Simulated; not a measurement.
The following input was run with an electronic-structure code.

```yaml
crystal:
  lattice:
    - [4.0195, 0.0, 0.0]
    - [0.0, 4.0195, 0.0]
    - [0.0, 0.0, 4.0195]
  atoms:
    - { symbol: Mn, position: [0.0, 0.5, 0.5], spin: 3.23 }
    - { symbol: Mn, position: [0.5, 0.0, 0.5], spin: 3.23 }
    - { symbol: Mn, position: [0.5, 0.5, 0.0], spin: 3.23 }
    - { symbol: Ag, position: [0.0, 0.0, 0.0] }
    - { symbol: "N", position: [0.5, 0.5, 0.5] }
basis:
  ecutwfc: 420
kpoints:
  mp_grid: { grid: [10, 10, 10] }
hamiltonian:
  xc: pbe
scf:
  occupations: { method: gaussian, width: 0.1 }
output:
  forces: true
  stress: true
  eigenvalues: true
  populations: true
  write_density: true
  write_potential: true
  elf: true
  volumetric_format: npy
magnetization:
  spin_polarized: true
relax:
  adjacent_minimum: "off"
  f_tol: 0.005
  max_steps: 80
  cell: { stress_tol: 0.05 }
```

Command:
```bash
dft run input.yaml --threads 1 --pin off --max-ram 2560MiB --backend cpu --events-out ev --progress --plain --runs-dir out
```

Level of theory: DFT PBE, scalar-relativistic, plane waves, PAW.

Abridged output (iterations and final results):

```
SCF iter   1: F=—  HF=-19669.460382 eV  |F-HF|=—  |Δ(HF+E_count)|=         —  Δρ=4.66e-2 (↑4.66e-2 ↓3.57e-2) dr2=1.87e0  dr2_m=5.74e-1  M=9.745 μB ∫|m|=10.101 μB  β_m=0.30  ethr=2.71e-3  ⟨swp⟩=1.3  Hψ=23058  notcnv=0
Mixer restart at iter 1: flushing history
spin=Collinear: Kerker preconditioning applied to the charge; magnetization (m = ρ↑ − ρ↓) channel mixes plain (no charge-response kernel on spin).
SCF iter   2: F=—  HF=-19670.062570 eV  |F-HF|=—  |Δ(HF+E_count)|=   6.02e-1  Δρ=3.55e-2 (↑3.55e-2 ↓2.18e-2) dr2=7.25e-1  dr2_m=3.26e-1  M=9.777 μB ∫|m|=10.195 μB  β_m=0.59  ethr=2.71e-3  ⟨swp⟩=2.0  Hψ=6857  notcnv=0
SCF iter   3: F=—  HF=-19671.286791 eV  |F-HF|=—  |Δ(HF+E_count)|=    1.22e0  Δρ=9.12e-3 (↑9.12e-3 ↓5.45e-3) dr2=1.10e-1  dr2_m=1.90e-2  M=9.884 μB ∫|m|=10.424 μB  β_m=0.68  ethr=1.05e-3  ⟨swp⟩=3.1  Hψ=10169  notcnv=0  defer=390
SCF iter   4: F=—  HF=-19671.340897 eV  |F-HF|=—  |Δ(HF+E_count)|=         —  Δρ=4.85e-3 (↑4.85e-3 ↓3.15e-3) dr2=2.09e-2  dr2_m=6.49e-3  M=10.009 μB ∫|m|=10.604 μB  β_m=0.68  ethr=1.59e-4  ⟨swp⟩=2.0  Hψ=8173  notcnv=0  defer=394
Mixer restart at iter 4: flushing history
SCF iter   5: F=—  HF=-19671.337999 eV  |F-HF|=—  |Δ(HF+E_count)|=   2.90e-3  Δρ=1.85e-3 (↑1.48e-3 ↓1.85e-3) dr2=3.50e-3  dr2_m=4.68e-4  M=10.005 μB ∫|m|=10.610 μB  β_m=0.83  ethr=3.03e-5  ⟨swp⟩=1.4  Hψ=5968  notcnv=0  defer=391
SCF iter   6: F=—  HF=-19671.340759 eV  |F-HF|=—  |Δ(HF+E_count)|=   2.76e-3  Δρ=1.12e-3 (↑1.12e-3 ↓5.54e-4) dr2=4.06e-4  dr2_m=3.72e-4  M=10.021 μB ∫|m|=10.635 μB  β_m=0.78  ethr=5.07e-6  ⟨swp⟩=2.0  Hψ=9508  notcnv=0  defer=391
SCF iter   7: F=—  HF=-19671.340659 eV  |F-HF|=—  |Δ(HF+E_count)|=   1.00e-4  Δρ=4.10e-4 (↑4.10e-4 ↓3.32e-4) dr2=2.80e-4  dr2_m=2.94e-6  M=10.017 μB ∫|m|=10.632 μB  β_m=0.83  ethr=5.88e-7  ⟨swp⟩=2.0  Hψ=8732  notcnv=0  defer=393
SCF iter   8: F=—  HF=-19671.340641 eV  |F-HF|=—  |Δ(HF+E_count)|=   1.84e-5  Δρ=1.27e-4 (↑1.27e-4 ↓8.12e-5) dr2=1.18e-5  dr2_m=2.54e-6  M=10.020 μB ∫|m|=10.637 μB  β_m=0.87  ethr=4.06e-7  ⟨swp⟩=2.7  Hψ=8622  notcnv=0  defer=391
SCF iter   9: F=—  HF=-19671.340215 eV  |F-HF|=—  |Δ(HF+E_count)|=   4.26e-4  Δρ=9.73e-5 (↑9.73e-5 ↓3.32e-5) dr2=5.77e-6  dr2_m=9.55e-7  M=10.020 μB ∫|m|=10.637 μB  β_m=0.81  ethr=1.71e-8  ⟨swp⟩=2.2  Hψ=8951  notcnv=0  defer=391
SCF iter  10: F=—  HF=-19671.340213 eV  |F-HF|=—  |Δ(HF+E_count)|=   1.82e-6  Δρ=1.96e-5 (↑1.96e-5 ↓8.93e-6) dr2=2.79e-7  dr2_m=4.68e-8  M=10.020 μB ∫|m|=10.637 μB  β_m=0.91  ethr=8.37e-9  ⟨swp⟩=2.7  Hψ=8486  notcnv=0  defer=391
SCF iter  11: F=-19671.340213 eV  HF=-19671.340213 eV  |F-HF|=6.40e-8  |Δ(HF+E_count)|=   4.38e-8  Δρ=6.77e-6 (↑5.53e-6 ↓6.77e-6) dr2=7.89e-8  dr2_m=8.94e-10  M=10.020 μB ∫|m|=10.637 μB  ethr=1.45e-10  ⟨swp⟩=10.7  Hψ=33673  notcnv=0
SCF 1 converged in 11 iterations: F = -19671.340213 eV  dr2 = 7.89e-8
relax step   1: F+E_penalty+E_count = -19671.34021285 eV  Δ(F+E_penalty+E_count) = +0.000e0 eV  max|allowed force component| = 4.035e-28 eV/Å  Δτ_max = 0.0000 Å  P = -2.559 GPa  Ω = 64.941 Å³  (11 SCF iters, dr2 threshold 1.00e-7 eV, accepted)
Crystal: 5 atoms, lattice volume = 64.099 Å³
Basis set: ecut = 420 eV, 1237 PW (Γ), exchange–correlation on 54×54×54 points (8 copies of the dense FFT grid, shifted against one another)
Initial density: handed on by an earlier stage of this run
Starting moments: Σ|m| = 9.69 μB on 3 of 5 sites; this step starts from the density that it was given
Initial wavefunctions: those handed on with the density
SCF iter   1: F=—  HF=-19671.349171 eV  |F-HF|=—  |Δ(HF+E_count)|=         —  Δρ=2.90e-3 (↑2.90e-3 ↓1.40e-3) dr2=3.00e-3  dr2_m=2.25e-3  M=9.952 μB ∫|m|=10.552 μB  β_m=0.65  ethr=4.53e-6  ⟨swp⟩=1.0  Hψ=22120  notcnv=0
SCF iter   2: F=—  HF=-19671.349611 eV  |F-HF|=—  |Δ(HF+E_count)|=   4.39e-4  Δρ=1.36e-3 (↑1.36e-3 ↓1.21e-3) dr2=2.99e-3  dr2_m=2.58e-5  M=9.966 μB ∫|m|=10.569 μB  β_m=0.37  ethr=4.34e-6  ⟨swp⟩=2.0  Hψ=9913  notcnv=0
SCF iter   3: F=—  HF=-19671.349122 eV  |F-HF|=—  |Δ(HF+E_count)|=   4.89e-4  Δρ=6.90e-4 (↑5.73e-4 ↓6.90e-4) dr2=5.61e-5  dr2_m=2.27e-4  M=9.957 μB ∫|m|=10.558 μB  β_m=0.58  ethr=4.34e-6  ⟨swp⟩=2.5  Hψ=8316  notcnv=0
SCF iter   4: F=—  HF=-19671.350137 eV  |F-HF|=—  |Δ(HF+E_count)|=   1.02e-3  Δρ=4.42e-4 (↑4.42e-4 ↓3.38e-4) dr2=1.75e-4  dr2_m=5.38e-5  M=9.948 μB ∫|m|=10.549 μB  β_m=0.50  ethr=8.13e-8  ⟨swp⟩=2.0  Hψ=9184  notcnv=0
SCF iter   5: F=—  HF=-19671.350190 eV  |F-HF|=—  |Δ(HF+E_count)|=   5.25e-5  Δρ=1.48e-4 (↑9.79e-5 ↓1.48e-4) dr2=3.65e-5  dr2_m=1.64e-6  M=9.949 μB ∫|m|=10.550 μB  β_m=0.57  ethr=8.13e-8  ⟨swp⟩=2.0  Hψ=9139  notcnv=0
SCF iter   6: F=—  HF=-19671.350239 eV  |F-HF|=—  |Δ(HF+E_count)|=   4.90e-5  Δρ=5.89e-5 (↑3.67e-5 ↓5.89e-5) dr2=2.11e-6  dr2_m=9.92e-7  M=9.946 μB ∫|m|=10.546 μB  β_m=0.73  ethr=5.28e-8  ⟨swp⟩=2.1  Hψ=7439  notcnv=0
SCF iter   7: F=—  HF=-19671.350245 eV  |F-HF|=—  |Δ(HF+E_count)|=   6.44e-6  Δρ=2.88e-5 (↑2.88e-5 ↓2.32e-5) dr2=1.30e-6  dr2_m=6.61e-8  M=9.944 μB ∫|m|=10.544 μB  β_m=0.59  ethr=3.06e-9  ⟨swp⟩=2.2  Hψ=8503  notcnv=0
SCF iter   8: F=—  HF=-19671.350244 eV  |F-HF|=—  |Δ(HF+E_count)|=   5.60e-7  Δρ=1.03e-5 (↑1.03e-5 ↓5.58e-6) dr2=1.24e-7  dr2_m=1.40e-8  M=9.944 μB ∫|m|=10.544 μB  β_m=0.76  ethr=1.88e-9  ⟨swp⟩=2.0  Hψ=6812  notcnv=0
SCF iter   9: F=-19671.350245 eV  HF=-19671.350245 eV  |F-HF|=9.84e-8  |Δ(HF+E_count)|=   4.93e-7  Δρ=6.39e-6 (↑6.37e-6 ↓6.39e-6) dr2=1.10e-7  dr2_m=7.49e-10  M=9.944 μB ∫|m|=10.544 μB  ethr=1.80e-10  ⟨swp⟩=5.0  Hψ=29088  notcnv=0
SCF 2 converged in 9 iterations: F = -19671.350245 eV  dr2 = 1.10e-7
relax step   2: F+E_penalty+E_count = -19671.35024485 eV  Δ(F+E_penalty+E_count) = -1.003e-2 eV  max|allowed force component| = 7.100e-30 eV/Å  Δτ_max = 0.0000 Å  P = -0.832 GPa  Ω = 64.099 Å³  energy of the carried Pulay correction = +1.092e-3 eV  (9 SCF iters, dr2 threshold 5.00e-7 eV, accepted)
Crystal: 5 atoms, lattice volume = 63.701 Å³
SCF iter   1: F=—  HF=-19671.351542 eV  |F-HF|=—  |Δ(HF+E_count)|=         —  Δρ=1.49e-3 (↑1.49e-3 ↓7.26e-4) dr2=7.12e-4  dr2_m=6.12e-4  M=9.908 μB ∫|m|=10.500 μB  β_m=0.65  ethr=1.01e-6  ⟨swp⟩=2.0  Hψ=22110  notcnv=0
SCF iter   2: F=—  HF=-19671.351625 eV  |F-HF|=—  |Δ(HF+E_count)|=   8.28e-5  Δρ=6.71e-4 (↑6.71e-4 ↓5.93e-4) dr2=7.09e-4  dr2_m=6.32e-6  M=9.915 μB ∫|m|=10.509 μB  β_m=0.38  ethr=1.01e-6  ⟨swp⟩=2.0  Hψ=9135  notcnv=0
SCF iter   3: F=—  HF=-19671.351523 eV  |F-HF|=—  |Δ(HF+E_count)|=   1.01e-4  Δρ=3.60e-4 (↑3.13e-4 ↓3.60e-4) dr2=1.17e-5  dr2_m=6.45e-5  M=9.910 μB ∫|m|=10.503 μB  β_m=0.59  ethr=1.01e-6  ⟨swp⟩=2.5  Hψ=8432  notcnv=0
SCF iter   4: F=—  HF=-19671.351763 eV  |F-HF|=—  |Δ(HF+E_count)|=   2.40e-4  Δρ=1.94e-4 (↑1.94e-4 ↓1.64e-4) dr2=3.43e-5  dr2_m=1.18e-5  M=9.906 μB ∫|m|=10.499 μB  β_m=0.53  ethr=1.70e-8  ⟨swp⟩=2.1  Hψ=9183  notcnv=0
SCF iter   5: F=—  HF=-19671.351778 eV  |F-HF|=—  |Δ(HF+E_count)|=   1.51e-5  Δρ=7.57e-5 (↑6.08e-5 ↓7.57e-5) dr2=1.23e-5  dr2_m=2.27e-7  M=9.906 μB ∫|m|=10.499 μB  β_m=0.54  ethr=1.70e-8  ⟨swp⟩=2.0  Hψ=9163  notcnv=0
SCF iter   6: F=—  HF=-19671.351786 eV  |F-HF|=—  |Δ(HF+E_count)|=   7.27e-6  Δρ=3.23e-5 (↑1.68e-5 ↓3.23e-5) dr2=9.31e-7  dr2_m=1.93e-7  M=9.904 μB ∫|m|=10.497 μB  β_m=0.65  ethr=1.70e-8  ⟨swp⟩=2.0  Hψ=6894  notcnv=0
SCF iter   7: F=—  HF=-19671.351787 eV  |F-HF|=—  |Δ(HF+E_count)|=   1.69e-6  Δρ=1.19e-5 (↑1.19e-5 ↓9.20e-6) dr2=8.97e-8  dr2_m=3.70e-8  M=9.903 μB ∫|m|=10.496 μB  β_m=0.59  ethr=1.35e-9  ⟨swp⟩=2.1  Hψ=8067  notcnv=0
SCF iter   8: F=-19671.351787 eV  HF=-19671.351788 eV  |F-HF|=2.48e-7  |Δ(HF+E_count)|=   5.61e-8  Δρ=1.10e-5 (↑1.10e-5 ↓8.98e-6) dr2=2.78e-7  dr2_m=3.22e-9  M=9.903 μB ∫|m|=10.496 μB  ethr=1.30e-10  ⟨swp⟩=5.1  Hψ=27397  notcnv=0
SCF 3 converged in 8 iterations: F = -19671.351787 eV  dr2 = 2.78e-7
relax step   3: F+E_penalty+E_count = -19671.35178726 eV  Δ(F+E_penalty+E_count) = -1.542e-3 eV  max|allowed force component| = 2.545e-29 eV/Å  Δτ_max = 0.0000 Å  P = +0.011 GPa  Ω = 63.701 Å³  energy of the carried Pulay correction = +1.612e-3 eV  (8 SCF iters, dr2 threshold 5.00e-7 eV, accepted)
Initial wavefunctions: pseudopotential atomic-orbital guess (no wavefunctions were taken with the density)
SCF iter   1: F=—  HF=-19671.350295 eV  |F-HF|=—  |Δ(HF+E_count)|=         —  Δρ=6.15e-5 (↑6.15e-5 ↓5.13e-5) dr2=5.03e-6  dr2_m=4.29e-7  M=9.903 μB ∫|m|=10.495 μB  β_m=0.65  ethr=1.78e-8  ⟨swp⟩=3.0  Hψ=32817  notcnv=0
SCF iter   2: F=—  HF=-19671.350287 eV  |F-HF|=—  |Δ(HF+E_count)|=   7.97e-6  Δρ=6.13e-5 (↑6.13e-5 ↓5.53e-5) dr2=1.12e-5  dr2_m=1.40e-7  M=9.904 μB ∫|m|=10.496 μB  β_m=0.31  ethr=7.29e-9  ⟨swp⟩=2.0  Hψ=7452  notcnv=0
SCF iter   3: F=—  HF=-19671.350288 eV  |F-HF|=—  |Δ(HF+E_count)|=   3.77e-7  Δρ=2.01e-5 (↑1.79e-5 ↓2.01e-5) dr2=2.30e-7  dr2_m=3.37e-8  M=9.903 μB ∫|m|=10.496 μB  β_m=0.47  ethr=7.29e-9  ⟨swp⟩=2.0  Hψ=7372  notcnv=0
SCF iter   4: F=—  HF=-19671.350289 eV  |F-HF|=—  |Δ(HF+E_count)|=   1.67e-6  Δρ=1.04e-5 (↑9.09e-6 ↓1.04e-5) dr2=1.59e-7  dr2_m=4.77e-9  M=9.903 μB ∫|m|=10.496 μB  β_m=0.55  ethr=3.33e-10  ⟨swp⟩=2.0  Hψ=7313  notcnv=0
SCF iter   5: F=—  HF=-19671.350290 eV  |F-HF|=—  |Δ(HF+E_count)|=   7.32e-7  Δρ=3.15e-6 (↑3.15e-6 ↓2.79e-6) dr2=1.93e-8  dr2_m=1.47e-9  M=9.903 μB ∫|m|=10.496 μB  β_m=0.68  ethr=2.30e-10  ⟨swp⟩=2.0  Hψ=7454  notcnv=0
SCF iter   6: F=—  HF=-19671.350290 eV  |F-HF|=—  |Δ(HF+E_count)|=   6.15e-8  Δρ=3.27e-6 (↑3.27e-6 ↓1.21e-6) dr2=5.90e-9  dr2_m=1.82e-9  M=9.903 μB ∫|m|=10.496 μB  β_m=0.58  ethr=2.80e-11  ⟨swp⟩=2.0  Hψ=7458  notcnv=0
SCF iter   7: F=—  HF=-19671.350290 eV  |F-HF|=—  |Δ(HF+E_count)|=   1.53e-9  Δρ=4.57e-7 (↑3.12e-7 ↓4.57e-7) dr2=8.13e-11  dr2_m=6.68e-11  M=9.903 μB ∫|m|=10.496 μB  β_m=0.72  ethr=8.56e-12  ⟨swp⟩=2.1  Hψ=7831  notcnv=0
SCF iter   8: F=—  HF=-19671.350290 eV  |F-HF|=—  |Δ(HF+E_count)|=   1.59e-9  Δρ=1.51e-7 (↑6.63e-8 ↓1.51e-7) dr2=1.12e-11  dr2_m=4.16e-12  M=9.903 μB ∫|m|=10.496 μB  β_m=0.86  ethr=1.00e-12  ⟨swp⟩=2.0  Hψ=7847  notcnv=0
SCF iter   9: F=—  HF=-19671.350290 eV  |F-HF|=—  |Δ(HF+E_count)|=  4.37e-11  Δρ=6.93e-8 (↑6.70e-8 ↓6.93e-8) dr2=8.97e-12  dr2_m=1.35e-12  M=9.903 μB ∫|m|=10.496 μB  β_m=0.93  ethr=1.00e-12  ⟨swp⟩=1.0  Hψ=5376  notcnv=0
SCF iter  10: F=-19671.350290 eV  HF=-19671.350290 eV  |F-HF|=1.09e-11  |Δ(HF+E_count)|=  7.28e-12  Δρ=5.76e-8 (↑4.08e-8 ↓5.76e-8) dr2=8.61e-12  dr2_m=9.42e-14  M=9.903 μB ∫|m|=10.496 μB  ethr=1.00e-12  ⟨swp⟩=3.4  Hψ=19235  notcnv=0
SCF 4 converged in 10 iterations: F = -19671.350290 eV  dr2 = 8.61e-12
WARN: an SCF from ferrimagnetic starting moments (-3.31, 3.31, 3.31, 0.00, 0.00 Bohr magnetons, atom by atom) was not made, by what the run has read of turns of its moments that order reads lower: the deck asks for what bars it, or types moments that do (magnetization.spin_polarized, in the input reference, names some of the keys), or the run goes by scf.lower_state_search: light, the default, which as a rule tries one only behind a close that has lost an order of both signs, or on which an open d or half-filled 4f shell of a PAW file has lost a moment that was set nearer to Hund's than to what is left; or, under a Hubbard U, one that names an f shell that the input leaves bare beside given  ...
SCF converged after 10 iterations
Magnetization: 9.9033 μB (39.4516 up, 29.5484 down)
Absolute magnetization: 10.4961 μB (∫|ρ↑−ρ↓|, with the PAW one-centre terms)
Spin contamination: 0.2004 ħ² per cell (⟨S²⟩ above its minimum at these occupations)
Per-site moments (μB) at R_I (Å): [(2.89293114, 0.82371358), (2.89293114, 0.82371358), (2.89293114, 0.82371358), (0.06931559, 1.16490692), (-0.07296310, 0.82371358)]
Free energy (F): -19671.350290 eV
Harris-Foulkes:  -19671.350290 eV  (|F-HF|=1.09e-11)
Internal energy: -19671.338387 eV  (E = F + TS)
E sigma→0 (E₀):  -19671.344338 eV
Entropy (-TS):   -0.011903 eV (-2.381 meV/atom)
Fermi energy:    16.170848 eV
--- Per-component energies (eV) ---
  E_band       = -895.499308
  E_kinetic    = 1566.135236
  E_local      = -7930.488389  (includes V_loc(G=0)·N_el)
  E_nonlocal   = 861.711888
  E_hartree    = 3343.755609
  E_xc         = -584.077808
  E_vxc        = -745.373181  (∫ρ·V_xc dr)
  E_paw        = -7935.407139  (= ΣΔE_a)
  E_vpaw       = -1334.996302  (= ΣTr[D̂ρ^β])
  E_aug_tail   = 0.000388  (compensation charges beyond the density's cutoff)
  E_ewald      = -8992.968171
  E_smearing   = -0.011903  (= −TS)
--- Forces (eV/Å), atoms counted from 1 ---
  atom   1  Mn     0.00000000     0.00000000     0.00000000
  atom   2  Mn     0.00000000     0.00000000     0.00000000
  atom   3  Mn     0.00000000     0.00000000     0.00000000
  atom   4  Ag     0.00000000     0.00000000     0.00000000
  atom   5  N      0.00000000     0.00000000     0.00000000
--- Stress (GPa, compression-positive) ---
       -0.012808       0.000000       0.000000
        0.000000      -0.012808       0.000000
        0.000000       0.000000      -0.012808
  P = ⅓ Tr σ = -0.0128 GPa (-0.128 kbar)
--- Band table (eV; the first three rows and the last of 112) ---
  k-point 0 ↑: bands = ["-76.2875", "-64.6894", "-64.6590", "-64.6590", "-39.7347", "-39.7347", "-39.7347", "-33.5096", "-33.5096", "-33.5096", "-33.4045", "-33.4045", "-33.4045", "-33.3667", "-33.3667", "-33.3667", "-0.4354", "9.3842", "10.3420", "10.3420", "10.7858", "10.7858", "10.7858", "11.6165", "11.6165", "11.6165", "12.9451", "12.9451", "12.9451", "13.8487", "13.8487", "14.8180", "14.8180", "14.9935", "14.9935", "14.9935", "15.2193", "15.3911", "15.3911", "15.3911", "17.8047", "20.1968", "20.1968", "20.1968", "22.7776", "22.7776", "26.5934", "26.5934"]
  k-point 1 ↑: bands = ["-76.2875", "-64.6888", "-64.6597", "-64.6590", "-39.7348", "-39.7347", "-39.7347", "-33.5078", "-33.5078", "-33.5065", "-33.4050", "-33.4050", "-33.4047", "-33.3703", "-33.3681", "-33.3681", "-0.3954", "9.4317", "10.3756", "10.3775", "10.7408", "10.7408", "10.8074", "11.3691", "11.6326", "11.6326", "12.9191", "12.9964", "12.9964", "13.8119", "13.8682", "14.8068", "14.8876", "14.9172", "14.9172", "14.9894", "15.1799", "15.3912", "15.3976", "15.3976", "17.8843", "19.7232", "20.3437", "20.3437", "22.7945", "23.3256", "26.2772", "26.4543"]
  k-point 2 ↑: bands = ["-76.2875", "-64.6869", "-64.6615", "-64.6590", "-39.7349", "-39.7346", "-39.7346", "-33.5027", "-33.5027", "-33.4975", "-33.4066", "-33.4066", "-33.4050", "-33.3807", "-33.3717", "-33.3717", "-0.2874", "9.4679", "10.4731", "10.4856", "10.6285", "10.6285", "10.8667", "10.9556", "11.6920", "11.6920", "12.8479", "13.0958", "13.0958", "13.6716", "13.9261", "14.7408", "14.7408", "14.7747", "14.8627", "14.9789", "15.0689", "15.3914", "15.4188", "15.4188", "18.0699", "19.0318", "20.7306", "20.7306", "22.8497", "24.3381", "25.5759", "26.0851"]
  k-point 55 ↓: bands = ["-76.1308", "-61.0977", "-61.0977", "-61.0977", "-39.5822", "-39.5822", "-39.5822", "-30.3733", "-30.1280", "-30.1280", "-29.8576", "-29.8576", "-29.8576", "-29.7288", "-29.7288", "-29.7288", "0.9509", "9.0771", "9.0771", "9.0771", "11.4042", "11.4042", "11.4042", "11.6973", "11.6973", "12.9376", "15.6167", "15.6167", "15.6167", "16.7625", "16.7625", "16.7625", "16.9272", "16.9272", "16.9272", "18.0545", "18.0545", "18.7635", "18.7635", "18.7635", "20.1187", "20.1187", "20.1187", "21.6958", "25.0521", "25.5662", "25.5662", "25.5662"]
--- Relaxed structure (3 steps of the walk, 3 accepted, 1 SCFs on fresh bases) ---
  F+E_penalty+E_count = -19671.35029001 eV   max|allowed force component| = 1.709e-29 eV/Å   (the final SCF, on the basis selected at the relaxed cell)
  cell:  # Å, volume = 63.7011 Å³
    - [3.99376284, 0.0, 0.0]
    - [0.0, 3.99376284, 0.0]
    - [0.0, 0.0, 3.99376284]
  atoms:
    - { symbol: Mn, position: [0.0, 0.5, 0.5] }
    - { symbol: Mn, position: [0.5, 0.0, 0.5] }
    - { symbol: Mn, position: [0.5, 0.5, 0.0] }
    - { symbol: Ag, position: [0.0, 0.0, 0.0] }
    - { symbol: N, position: [0.5, 0.5, 0.5] }
--- Löwdin populations: 5 sites ---
  site symbol q [e]    m [muB]
     0     Mn     14.4993     3.3786
     1     Mn     14.4993     3.3786
     2     Mn     14.4993     3.3786
     3     Ag     18.7819     0.0331
     4      N      5.9018    -0.0771
  spilling = 0.011858 (of n_electrons = 69.000000)
```

The relaxation met its thresholds.

The run took 99 s on 1 thread of Arm Neoverse V2, with other jobs on the host, peak memory 0.54 GiB.

The state reached may not be the lowest one. The program reads another magnetic order as possibly lower. Moments started parallel, and an antiferromagnetic order may lie lower.